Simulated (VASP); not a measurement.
CsBr, 2 atoms in the cell. The structure is cubic, space group Fm-3m (No. 225). Conventional cell: a = 7.322 Å, b = 7.322 Å, c = 7.322 Å, α = 90.00°, β = 90.00°, γ = 90.00°. Cs (site symmetry m-3m) has 6 Br at 3.66 Å as nearest neighbours. Around Br (site symmetry m-3m) lie 6 Cs at 3.66 Å. The cell comes from a database or a generator and needn't be the stable form of this composition.

| Property | Result |
| --- | --- |
| Program | VASP 6.6.1 |
| Task | single point |
| Functional | PBE |
| Potentials or basis | VASP PAW PBE potentials, release 64 (Cs_sv_GW, Br_GW) |
| Cutoff | 450 eV |
| k mesh | 4 × 4 × 4 |
| Occupations | gaussian, width 0.02 eV |
| Spin | no spin polarisation |
| Further INCAR settings | ALGO = Fast; EDIFF = 1e-06; NBANDS = 15 |

Potentials or basis: VASP PAW PBE potentials, release 64 (Cs_sv_GW, Br_GW).

Run with:

```console
$ cat potpaw_PBE.64/Cs_sv_GW/POTCAR potpaw_PBE.64/Br_GW/POTCAR > POTCAR
$ mpirun -np 1 vasp_std > vasp.out
```

Hardware: 1 thread of Intel(R) Xeon(R) Platinum 8488C (Sapphire Rapids), with other jobs on the host.

Estimate the wall time of this run.

It took 16 s on 1 thread of Intel(R) Xeon(R) Platinum 8488C (Sapphire Rapids) (shared host), peak memory 0.2 GiB. Counts: scf iterations 18, k points 8.
